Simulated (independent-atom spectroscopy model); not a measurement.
Simulated microprobe data: single-scattering Monte Carlo (8000 tracks, Dirac elastic cross sections, Joy-Luo stopping), k-ratios against notional pure-element standards, absorption on the way out, no fluorescence or Coster-Kronig feeding. H to Be give no line.

Q: At 20 keV and take-off angle 52.5° a compound of density 6.953 g/cm³ gives the k-ratios Eu Lα 0.349, Cr Kα 0.269, As Lα 0.200. It holds only these elements. What is its simplest formula?

A: The composition follows by iterating the matrix correction: EuCr₂As₂, with mass fractions Eu 37.5 %, Cr 25.6 %, As 36.9 %. The matrix corrections, mass fraction over k-ratio, are Eu 1.07, Cr 0.95, As 1.85; the escaping fractions of the generated X-rays are Eu 0.95, Cr 0.94, As 0.36.

Run: 0.93 s of CPU time on 1 thread of Intel(R) Xeon(R) Processor @ 2.60GHz (shared host), peak memory 0.87 GiB. The time includes the standards where they had not yet been cached.
